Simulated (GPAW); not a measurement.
Crystal: CaZn.

```
CELL_PARAMETERS angstrom
0.00000 3.08872 3.08872
3.08872 0.00000 3.08872
3.08872 3.08872 0.00000
ATOMIC_POSITIONS crystal
Zn 0.50000 0.50000 0.50000
Ca 0.00000 0.00000 0.00000
```

The cell comes from a database or a generator and needn't be the stable form of this composition.

```yaml
Program: GPAW 26.7.0
Task: single point
Functional: PBE
Potentials_or_basis: GPAW PAW data sets (gpaw-data 1.2.1)
Cutoff: 600 eV
Basis: pw
k_mesh: 8 × 8 × 8
Occupations: fermi-dirac, width 0.05 eV
Spin: no spin polarisation
```

On this cell: pressure -0.2 GPa; largest force zero by symmetry; band gap on the k mesh none (metal or under the smearing width).

The same run follows on a disturbed copy (atoms moved at random, drawn with an rms of 0.05 Å):

```
Zn Ca
1.0
     0.00000    3.08872    3.08872
     3.08872    0.00000    3.08872
     3.08872    3.08872    0.00000
Zn Ca
1 1
Direct
  0.49681 0.50756 0.50286
  0.00081 0.99072 0.00440
```

Problem. What changes?

Solution. The energy (extrapolated to zero smearing) moves by +2.3 meV/atom; pressure -0.1 GPa; largest force 0.146 eV/Å; band gap on the k mesh none (metal or under the smearing width).

Forces in eV/Å, atoms in the order of the input:
```
Zn  -0.108  0.039 -0.090
Ca   0.108 -0.039  0.090
```

Run times: of two timed runs behind this (PBE single point; inputs of 2 atoms), the shorter took 13 s of wall time and the longer 1.7 min, on one thread of Intel Xeon Platinum 8581C (Emerald Rapids). The hosts were shared with other jobs, which can slow a run.
